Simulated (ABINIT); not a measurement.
Crystal: Cs2O.

```
CELL_PARAMETERS angstrom
2.12800 1.22860 6.33000
-2.12800 1.22860 6.33000
0.00000 -2.45720 6.33000
ATOMIC_POSITIONS crystal
Cs 0.74400 0.74400 0.74400
Cs 0.25600 0.25600 0.25600
O 0.00000 0.00000 0.00000
```

- Program: ABINIT 10.8.3 (patched build)
- Task: single point
- Functional: PBE
- Potentials or basis: JTH PAW PBE v2.0
- Cutoff: 626 eV
- k mesh: 7 × 7 × 7
- Occupations: fermi-dirac, width 0.05 eV
- Spin: no spin polarisation

On this cell: pressure 0.9 GPa; largest force 0.076 eV/Å; band gap on the k mesh 1.17 eV, indirect (least direct gap 1.75 eV).

The same run follows on a disturbed copy (atoms moved at random, drawn with an rms of 0.05 Å):

```
CELL_PARAMETERS angstrom
2.12800 1.22860 6.33000
-2.12800 1.22860 6.33000
0.00000 -2.45720 6.33000
ATOMIC_POSITIONS crystal
Cs 0.74733 0.74358 0.73995
Cs 0.25772 0.26719 0.24554
O 0.99625 0.00829 0.99987
```

What changes?

The energy moves by +1.6 meV/atom; pressure 1.1 GPa; largest force 0.188 eV/Å; band gap on the k mesh 1.14 eV, indirect (least direct gap 1.76 eV).

Forces on the atoms (eV/Å):
```
Cs  -0.039  0.005  0.184
Cs   0.006 -0.036 -0.093
O    0.033  0.031 -0.091
```

Stress tensor (GPa, compression positive):
```
 0.85 -0.01 -0.08
-0.01  0.86  0.07
-0.08  0.07  1.52
```

Caveats: spin-orbit coupling is left out, which moves the levels of the heavy elements; an odd mesh through Γ misses points on the zone boundary, where band edges often lie.

Timing: of two timed runs behind this (PBE single point; inputs of 3 atoms), the shorter needed 3.7 min of wall time and the longer 15 min, on one thread of Arm Neoverse V1. Launch command: `abinit run.abi > log 2>&1`. The hosts were shared with other jobs.
